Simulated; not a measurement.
# InRh: properties at the relaxed cell

An exercise on one series of results from a longer session: the logs are not shown, and one member is left open.

Method: DFT r2SCAN, scalar-relativistic, plane waves, PAW.

1 further run of the same task is left out (set aside as unsound or not needed).

### The structure to begin with

The structure is cubic, space group Pm-3m (No. 221). The conventional cell has a = 3.204 Å, b = 3.204 Å, c = 3.204 Å, α = 90.00°, β = 90.00°, γ = 90.00°. Around In (site symmetry m-3m) lie 8 Rh at 2.77 Å. Rh (site symmetry m-3m) is surrounded by 8 In at 2.77 Å.

As a file:

```cif
data_structure
_symmetry_space_group_name_H-M 'Pm-3m'
_symmetry_Int_Tables_number 221
_cell_length_a 3.2043
_cell_length_b 3.2043
_cell_length_c 3.2043
_cell_angle_alpha 90.000
_cell_angle_beta 90.000
_cell_angle_gamma 90.000
_cell_volume 32.90
loop_
_atom_site_label
_atom_site_type_symbol
_atom_site_symmetry_multiplicity
_atom_site_Wyckoff_symbol
_atom_site_fract_x
_atom_site_fract_y
_atom_site_fract_z
_atom_site_occupancy
In1 In 1 b 0.50000 0.50000 0.50000 1
Rh1 Rh 1 a 0.00000 0.00000 0.00000 1
```

It is the result of an earlier relaxation at this level (volume 16.45 Å³/atom; gap on the mesh: none (metal)).

Set-up of the first run:

The input, input.yaml:

```yaml
crystal:
  lattice:
    - [3.2042501546, 0.0, 0.0]
    - [0.0, 3.2042501546, 0.0]
    - [0.0, 0.0, 3.2042501546]
  atoms:
    - { symbol: In, position: [0.5, 0.5, 0.5] }
    - { symbol: Rh, position: [0.0, 0.0, 0.0] }
basis:
  ecutwfc: 500
kpoints:
  mp_grid: { grid: [14, 14, 14] }
  band_path:
    path:
      - [[0.0, 0.0, 0.0], [0.0, 0.5, 0.0], [0.5, 0.5, 0.0], [0.0, 0.0, 0.0], [0.5, 0.5, 0.5], [0.0, 0.5, 0.0]]
      - [[0.5, 0.5, 0.5], [0.5, 0.5, 0.0]]
    npoints: 14
hamiltonian:
  xc: r2scan
scf:
  occupations: { method: gaussian, width: 0.1 }
  n_extra_bands: 6
output:
  forces: true
  stress: true
  eigenvalues: true
  populations: true
  dos: { projected: true, de: 0.02, nscf_kmesh: { grid: [21, 21, 21] } }
  bader: true
  write_density: true
  write_potential: true
  elf: true
  volumetric_format: npy
```

Started as:

```sh
$ dft run input.yaml --threads 1 --pin off --max-ram 2560MiB --backend cpu --events-out ev --progress --plain --runs-dir out
```

Steps of the session up to this table: Static run: bands, density of states and charges; Back to the database's cell; Point at V/V0 = 0.97; Point at V/V0 = 1.03; The cell scaled to 0.94 of its volume; Volume × 1.06; Volume × 0.91; Volume × 1.10; The cell scaled to 0.88 of its volume.

One table of the session follows, with a row left open; its other results are not shown here.

It belongs to the step «Energy against volume». 

```
volume (Å³/atom)  energy above the lowest point (meV/atom)  pressure (GPa)
          14.475                                     162.5           30.04
          14.969                                         ?               ?
          15.462                                      35.4           12.32
          15.956                                       8.2            5.59
          16.449                                       0.0           -0.03
          16.943                                       7.6           -4.71
          17.436                                      28.3           -8.60
          18.094                                      72.7          -12.79
```

Q: Estimate the row for volume (Å³/atom) = 14.969 from the others.

Worked estimate for «energy above the lowest point (meV/atom)». A straight line through the neighbours (14.475, 162.5) and (15.462, 35.4) gives 162.5 + (35.4 − 162.5) × (14.969 − 14.475) / (15.462 − 14.475) = 98.9; a parabola fitted to 3 rows on both sides gives 86.8.

As computed: energy above the lowest point (meV/atom): 85.3; pressure (GPa): 20.38. In «energy above the lowest point (meV/atom)» the line misses by +13.6 and the parabola by +1.5.

Wall-clock times with 2 atoms in the input, where recorded: r2SCAN single point (9 runs), 9.5 to 78 s each; r2SCAN cell relaxation, 86 s. They ran on one thread of Arm Neoverse V1 or Intel Xeon at 2.5 GHz (Skylake/Cascade Lake). Each time covers all that its run computed. The hosts were shared with other jobs. The program was a development build.
